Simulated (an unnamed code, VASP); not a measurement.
## Si2Ru in VASP and in the unnamed code

The input INCAR:

```
SYSTEM = Si2Ru
  PREC = Accurate
  ENCUT = 520
  EDIFF = 1E-7
  ISMEAR = 0
  SIGMA = 0.1
  LREAL = .False.
  LASPH = .True.
  NELM = 100
  ALGO = Fast
  ISIF = 2
  LWAVE = .False.
  LCHARG = .False.
  GGA = PS
  NBANDS = 18
```

KPOINTS

```
regular mesh
0
Gamma
  12 12 12
  0 0 0
```

Contents of POSCAR:

```
Si2Ru
1.0
   -0.0329305975      2.7336941962      2.8725482340
    2.7718811876     -0.0491543862      2.8887720227
    2.6804199337      2.6584567311      0.0423068677
Si Ru
2 1
Direct
    0.2461056476      0.2669025099      0.2478302140
    0.7590909283      0.7700612819      0.6988789263
   -0.0052000954     -0.0369637918      0.0532908597
```

Input for the unnamed code:

```yaml
crystal:
  lattice:
    - [-0.0329305975, 2.7336941962, 2.872548234]
    - [2.7718811876, -0.0491543862, 2.8887720227]
    - [2.6804199337, 2.6584567311, 0.0423068677]
  atoms:
    - { symbol: Si, position: [0.2461056476, 0.2669025099, 0.247830214] }
    - { symbol: Si, position: [0.7590909283, 0.7700612819, 0.6988789263] }
    - { symbol: Ru, position: [-0.0052000954, -0.0369637918, 0.0532908597] }
basis:
  ecutwfc: 420
kpoints:
  mp_grid: { grid: [12, 12, 12] }
hamiltonian:
  xc: pbesol
scf:
  occupations: { method: gaussian, width: 0.1 }
output:
  forces: true
  stress: true
  eigenvalues: true
  populations: true
```

Change from the starting cell: all atoms moved at random, cell strained at random.

Alike in both runs: task single point; functional PBEsol; k mesh 12 × 12 × 12; occupations gaussian, width 0.1 eV; no spin polarisation.

|  | VASP | unnamed code |
| --- | --- | --- |
| version | VASP 6.6.1 | unnamed code |
| potentials or method | VASP PAW PBE potentials, release 64 (Si, Ru_pv) | scalar-relativistic, plane waves, PAW |
| plane-wave cutoff (eV) | 520 | 420 |
| valence electrons in the cell | 22 | 24 |

```tsv
	VASP	unnamed code	unnamed code less VASP
gap on the k mesh at the Fermi level (eV)	none	none	-
pressure (GPa)	21.0	20.6	-0.46
largest component of the traceless stress (GPa)	18.01	17.72	-0.285
rms of the force components (eV/Å)	3.103	3.037	-0.0669
```

Atom by atom the forces differ by 0.067 eV/Å (rms over components). A gap of «none» marks a metal or a gap that the smearing closes. With one functional, cell and mesh, what is left measures potentials, basis and numerics. The two sets of potentials don't hold the same shells in valence.

Caveats: so large a pressure means that the cell lies far from this level's equilibrium, or that cutoff or potentials fall short (VASP); the potentials were made for another functional, which shifts forces and pressure (VASP).

Time and hardware:

|  | VASP | unnamed code |
| --- | --- | --- |
| wall time | not given | 155 s |
| run on | 1 core | 1 thread |
| processor | Intel Xeon Platinum 8488C (Sapphire Rapids) | not recorded |
| launch command | `mpirun -np 1 vasp_std > vasp.out` | `dft run input.yaml --threads 1 --pin off --max-ram 1331MiB --backend cpu --events-out ev --progress --plain --runs-dir out` |

Each time is that of a single run on a shared host, so it is rough. A run may also have computed things that aren't shown. The unnamed code was a development build. These times show the scale of the cost.
